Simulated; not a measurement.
# Bands of LuSe

```yaml
crystal:
  lattice:
    - [0.00000, 2.78800, 2.78800]
    - [2.78800, 0.00000, 2.78800]
    - [2.78800, 2.78800, 0.00000]
  atoms:
    - { symbol: Lu, position: [0.00000, 0.00000, 0.00000] }
    - { symbol: Se, position: [0.50000, 0.50000, 0.50000] }
```

Atom numbers follow the list: Lu1, Se2.

The conventional cell has a = 5.576 Å, b = 5.576 Å, c = 5.576 Å, α = 90.00°, β = 90.00°, γ = 90.00°. Around Lu (atom 1) lie 6 Se at 2.79 Å. Se (atom 2) is surrounded by 6 Lu at 2.79 Å.

The cell is COD entry 1538176, as deposited and not checked against the literature; nothing was relaxed.

No spin–orbit coupling, which matters for the heavy atoms here.

All numbers below come from DFT, PBE, all-electron LAPW, scalar-relativistic.

Sampling and basis: a Γ-centred 9×9×9 k mesh, Fermi–Dirac smearing of 0.02 eV, basis error target 1 meV/atom, no spin polarisation.

Points in fractions of the reciprocal vectors of this cell: Γ (0, 0, 0), X (0.5, 0, 0.5), U (0.625, 0.25, 0.625), K (0.375, 0.375, 0.75), L (0.5, 0.5, 0.5), W (0.5, 0.25, 0.75). The path joins them by straight lines in the order Γ–X–U–K–Γ–L–W–X; legs that retrace an earlier one aren't tabulated. Energies are in eV from the Fermi level.

Problem. Metal or insulator at this level of theory?

Solution. No gap opens: metallic or semimetallic.

Problem. Tabulate bands 31 to 36, counted from the lowest band of the run, along the path.

Solution. 
| k (1/Å) | point | band 31 | band 32 | band 33 | band 34 | band 35 | band 36 |
| --- | --- | --- | --- | --- | --- | --- | --- |
| 0.00 | Γ | -3.02 | -3.02 | -0.26 | -0.26 | -0.26 | 0.26 |
| 0.28 |  | -3.41 | -3.41 | -0.71 | 0.64 | 0.64 | 0.66 |
| 0.56 |  | -3.89 | -3.89 | -1.55 | 1.23 | 1.28 | 2.39 |
| 0.85 |  | -4.10 | -4.10 | -2.19 | 1.63 | 1.71 | 3.58 |
| 1.13 | X | -4.13 | -4.13 | -2.43 | 1.11 | 1.93 | 3.74 |
| 1.23 |  | -4.37 | -4.18 | -2.23 | 1.26 | 2.05 | 3.70 |
| 1.33 |  | -4.86 | -4.32 | -1.80 | 1.66 | 2.39 | 3.56 |
| 1.43 |  | -5.40 | -4.51 | -1.28 | 2.15 | 2.92 | 3.33 |
| 1.53 | U | -5.83 | -4.71 | -0.69 | 2.49 | 3.03 | 3.11 |
| 1.70 |  | -5.73 | -4.95 | -0.07 | 2.04 | 2.48 | 3.46 |
| 1.87 |  | -5.57 | -5.18 | 0.88 | 1.00 | 2.39 | 3.61 |
| 2.04 |  | -5.73 | -4.95 | -0.07 | 2.04 | 2.48 | 3.46 |
| 2.22 | K | -5.83 | -4.71 | -0.69 | 2.49 | 3.03 | 3.11 |
| 2.51 |  | -5.39 | -5.08 | 1.58 | 1.89 | 1.99 | 2.19 |
| 2.81 |  | -4.77 | -4.54 | 0.77 | 0.86 | 1.37 | 2.09 |
| 3.11 |  | -3.81 | -3.55 | 0.01 | 0.06 | 0.42 | 0.79 |
| 3.41 | Γ | -3.02 | -3.02 | -0.26 | -0.26 | -0.26 | 0.26 |
| 3.65 |  | -3.53 | -3.53 | -0.15 | 0.07 | 0.07 | 1.42 |
| 3.90 |  | -4.37 | -4.37 | 0.10 | 0.85 | 0.85 | 3.13 |
| 4.14 |  | -5.00 | -5.00 | 0.75 | 1.94 | 1.94 | 3.63 |
| 4.39 | L | -5.24 | -5.24 | 1.56 | 2.57 | 2.68 | 2.68 |
| 4.59 |  | -5.30 | -5.18 | 1.39 | 2.11 | 2.77 | 3.11 |
| 4.78 |  | -5.45 | -5.09 | 1.15 | 1.30 | 3.00 | 3.75 |
| 4.98 |  | -5.57 | -5.18 | 0.88 | 1.00 | 2.39 | 3.61 |
| 5.18 | W | -5.61 | -5.57 | 0.96 | 0.96 | 1.67 | 3.50 |
| 5.32 |  | -5.41 | -5.27 | -0.16 | 1.64 | 2.06 | 3.48 |
| 5.46 |  | -4.96 | -4.85 | -1.20 | 1.54 | 2.99 | 3.09 |
| 5.61 |  | -4.41 | -4.39 | -2.04 | 1.33 | 2.22 | 3.56 |
| 5.75 | X | -4.13 | -4.13 | -2.43 | 1.11 | 1.93 | 3.74 |

Time and hardware: the run behind this (2 atoms in its input) needed 34 s on one thread (processor not recorded). Command: `dft run input.yaml --threads 1 --pin off --max-ram 2048MiB --backend cpu --events-out ev --progress --plain --runs-dir out`. The program was a development build.
